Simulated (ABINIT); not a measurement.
Set up this calculation in ABINIT 10.8.3 (patched build), as the native input.

* Task: single point
* Functional: PBE
* Potentials or basis: JTH PAW PBE v2.0
* Cutoff: 680 eV
* k mesh: 6 × 6 × 6
* Occupations: fermi-dirac, width 0.05 eV
* Spin: no spin polarisation
* Fine-grid cutoff: 1278.94 eV
* Exchange and correlation inside the PAW spheres: full angular mesh (pawxcdev 0, this build's default; the released program takes 1)

Crystal: In2Au.

```
Au In
1.0
     0.00000    3.25100    3.25100
     3.25100    0.00000    3.25100
     3.25100    3.25100    0.00000
Au In
1 2
Direct
  0.00000 0.00000 0.00000
  0.75000 0.75000 0.75000
  0.25000 0.25000 0.25000
```

One way to write it, as run:

run.abi

```
# Pseudopotentials
pp_dirpath "./"
pseudos "Au.GGA_PBE-JTH.xml, In.GGA_PBE-JTH.xml"

# Structure
acell 8.6882204988 8.6882204988 8.6882204988
rprim
     0.0000000000     0.7071067812     0.7071067812
     0.7071067812     0.0000000000     0.7071067812
     0.7071067812     0.7071067812     0.0000000000
ntypat 2
znucl 79 49
natom 3
typat 1 2 2
xred
     0.0000000000     0.0000000000     0.0000000000
     0.7500000000     0.7500000000     0.7500000000
     0.2500000000     0.2500000000     0.2500000000

# Plane-wave basis
ecut 25.0
pawecutdg 47.0

# k points
kptopt 1
ngkpt 6 6 6
nshiftk 1
shiftk 0.0 0.0 0.0

# Exchange and correlation
ixc 11

# Bands and occupations
nband 23
occopt 3
tsmear 0.05 eV

# SCF cycle
nstep 100
tolvrs 1.0e-9

# Output
iomode 3
prtwf 0
prtden 0
prteig 0
prtebands 0
enunit 1
prtvol 2
```

Potentials or basis: JTH PAW PBE v2.0.

The run is started by

```console
$ abinit run.abi > log 2>&1
```

It gave:

| Property | Result |
| --- | --- |
| Pressure | 5.8 GPa |
| Band gap on the k mesh | none (metal or under the smearing width) |
| Valence electrons inside the program's atomic spheres | Au 9.61; In 11.19 |

Wall time 72 s on 1 thread of Arm Neoverse V1 (shared host), peak memory 0.16 GiB.
